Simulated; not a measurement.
**Stress against strain in Li**

```xyz
3
Lattice="1.5505 0.8952 7.5883 -1.5505 0.8952 7.5883 0.0000 -1.7904 7.5883" Properties=species:S:1:pos:R:3 pbc="T T T"
Li    0.0000    0.0000    0.0000
Li    0.0000    0.0000    5.0538
Li    0.0000    0.0000   17.7111
```

Atoms are numbered in the order listed.

The structure is an experimental refinement, used without relaxation.

All numbers below come from DFT, PBE, all-electron LAPW, scalar-relativistic.

The runs use a Γ-centred 12×12×12 k mesh, Fermi–Dirac smearing of 0.05 eV, basis error target 1 meV/atom, no spin polarisation.

The strain is applied along the Cartesian axes of the cell as listed (the other components stay zero). Fractional coordinates are held (clamped ions).

σ is the change of stress from the unstrained cell, whose pressure is -0.52 GPa (positive in compression); in σ tension is positive, so slopes are stress–strain coefficients at that pressure. In a metal the k mesh adds noise.

Only quantities that a quadratic follows smoothly over the whole series are listed; rougher ones are left out.

```csv
εxx = εyy,σzz (GPa),σxx (GPa)
-0.0300,-0.35,-1.05
-0.0200,-0.21,-0.68
-0.0100,-0.10,-0.33
0.0000,0.00,0.00
0.0200,0.13,0.61
0.0300,0.17,0.88
```

Q: Fit the series and read off the stiffness at zero strain.

A: Least-squares fits y = p0 + p1 x + p2 x² to the rows give σzz (GPa): p1 = 8.63, p2 = -98; σxx (GPa): p1 = 32.2, p2 = -95. So C13 + C23 = 9 GPa and C11 + C12 = 32 GPa, for these axes.

Q: One run, at εxx = εyy = 0.0100, is withheld. Predict its row.

A: The fits give 0.08, 0.31; the run gave 0.07, 0.31.

Run times: 7 timed runs behind this (inputs of 3 atoms) took 5.2 to 18 s of wall time each (median 6 s), on one thread of Intel Xeon Platinum 8375C (Ice Lake) or Intel Xeon Platinum 8488C (Sapphire Rapids), where recorded. Some hosts were shared, and the program was a development build.
